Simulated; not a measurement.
## Turning moments in GdCu5

System: GdCu5, a measured crystal structure (space group P6/mmm); the cell holds 6 atoms. Source: COD entry 2311047; it may be a high-temperature, high-pressure or metastable form.

```
CELL_PARAMETERS angstrom
5.01800 0.00000 0.00000
-2.50900 4.34572 0.00000
0.00000 0.00000 4.11700
ATOMIC_POSITIONS crystal
Cu 0.33333 0.66667 0.00000
Cu 0.66667 0.33333 0.00000
Gd 0.00000 0.00000 0.00000
Cu 0.50000 0.00000 0.50000
Cu 0.50000 0.50000 0.50000
Cu 0.00000 0.50000 0.50000
```

Atoms are numbered from 1 in the order listed.

Computed with DFT, PBE, PAW, plane waves, scalar-relativistic (development build ahead of 0.2.0).

* Plane-wave cutoff: 420 eV
* k-point mesh: 3×3×3 (Γ-centred)
* Occupations: Fermi–Dirac smearing, 0.1 eV

Moments by site are taken inside atomic spheres; the rest lies between them.

With one magnetic atom in the cell its copies can only be parallel; orders in a larger cell may lie lower.

Spins are non-collinear (multicollinear form of the functional); moments are vectors (x, y, z) in μB. Without spin–orbit coupling a common rotation of all moments costs nothing, so only their relative directions matter.

A converged state need not be the lowest one of the cell; “lowest” counts the 11 runs made.

Launched as:
```sh
dft run input.yaml --threads 4 --pin off --max-ram 9216MiB --backend cpu --events-out ev --progress --plain --runs-dir out
```

Machine: 4 threads of Arm Neoverse V2, on a shared host.

A converged run took 20 to 250 s.

**Question.** Start Cu1 (-0.94, 0.17, -0.29), Cu2 (-0.80, 0.23, 0.55), Gd3 (6.82, -1.22, 0.99), Cu4 (-0.06, -0.04, 1.00), Cu5 (0.34, -0.82, 0.46), Cu6 (0.53, -0.52, -0.67); moments in random directions, preconditioner LDOS. What happens?

**Answer.** It converges in 23 iterations: sizes Gd3 6.99 μB, net moment 7.54 μB, no gap; none of the 11 converged runs lies measurably lower.
